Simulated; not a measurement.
**Telling polymorphs of H₄SO₅ apart by S-33**

The numbers come from a DFT calculation (PBE, plane waves and PAW, scalar-relativistic, 420 eV cutoff). Q(S-33) = -69.40 mb, I = 3/2. The cells come from the Materials Project (computed, not necessarily observed phases), with the atoms as given or relaxed (PBE, cell held). Calculated pressures reach 2 GPa in size and forces 0.4 eV/Å in them. Spin–orbit coupling is left out.

**Question.** Rank the structures by their largest S-33 |C_Q|, smallest first.
A. Pc, 40 atoms in the cell run; S sites: (1) 4 O at 1.46–1.58 Å. (2) 4 O at 1.46–1.59 Å.
B. P2_1/c, 40 atoms in the cell run; S site: 4 O at 1.47–1.57 Å

**Answer.** B (6.06 MHz), A (7.18 MHz).

Of two timed runs behind this, the shorter took 85 s of wall time and the longer 8.1 min, on one thread of Arm Neoverse V1 or Arm Neoverse V2. Shared hosts; development build.
